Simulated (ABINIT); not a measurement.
Wanted: the native input for an ABINIT 10.8.3 (patched build) run.

- Task: single point
- Functional: PBE
- Potentials or basis: JTH PAW PBE v2.0
- Cutoff: 626 eV
- k mesh: 7 × 7 × 10
- Occupations: fermi-dirac, width 0.05 eV
- Spin: no spin polarisation
- Fine-grid cutoff: 1224.51 eV

The system is CdO2.

```
CELL_PARAMETERS angstrom
2.71467 -5.95232 0.00000
2.71467 5.95232 0.00000
-2.44315 0.00000 2.71491
ATOMIC_POSITIONS crystal
Cd 0.11661 0.82320 0.93899
Cd 0.82320 0.11661 0.93899
O 0.22258 0.69969 0.42349
O 0.69969 0.22258 0.42349
O 0.66833 0.66833 0.82474
O 0.04660 0.04660 0.63029
```

The cell comes from a database or a generator and needn't be the stable form of this composition.

One way to write it, as run:

run.abi

```
pp_dirpath "./"
pseudos "Cd.GGA_PBE-JTH.xml, O.GGA_PBE-JTH.xml"

acell 6.5421335111 6.5421335111 3.6523564135 Angstrom
rprim
     0.4149517883    -0.9098434005     0.0000000000
     0.4149517883     0.9098434005     0.0000000000
    -0.6689243117     0.0000000000     0.7433305222
ntypat 2
znucl 48 8
natom 6
typat 1 1 2 2 2 2
xred
     0.1166130000     0.8231990000     0.9389900000
     0.8231990000     0.1166130000     0.9389900000
     0.2225760000     0.6996900000     0.4234910000
     0.6996900000     0.2225760000     0.4234910000
     0.6683260000     0.6683260000     0.8247430000
     0.0465980000     0.0465980000     0.6302940000
chkprim 0
chksymtnons 0
tolsym 1.0e-6

ecut 23.0
pawecutdg 45.0
pawxcdev 0

kptopt 1
ngkpt 7 7 10
nshiftk 1
shiftk 0.0 0.0 0.0

ixc 11

nband 29
occopt 3
tsmear 0.05 eV

nstep 100
tolvrs 1.0e-9

iomode 3
prtwf 0
prtden 0
prteig 0
prtebands 0
enunit 1
```

Potentials or basis: JTH PAW PBE v2.0.

Command:

```bash
$ mpirun --bind-to none -np 4 abinit run.abi > log 2>&1
```

It gave:

| Property | Result |
| --- | --- |
| Pressure | -3.9 GPa |
| Largest force | 1.827 eV/Å |
| Band gap on the k mesh | none (metal or under the smearing width) |
| Valence electrons inside the program's atomic spheres | Cd 10.38; O 4.41, 4.31, 4.32 |

Caveat: forces of over 1 eV/Å show positions far from the minimum, so gaps and moduli don't describe the material at rest.

It took 4.7 min on 4 MPI ranks on Arm Neoverse V2 (shared host), peak memory 1.1 GiB a rank.
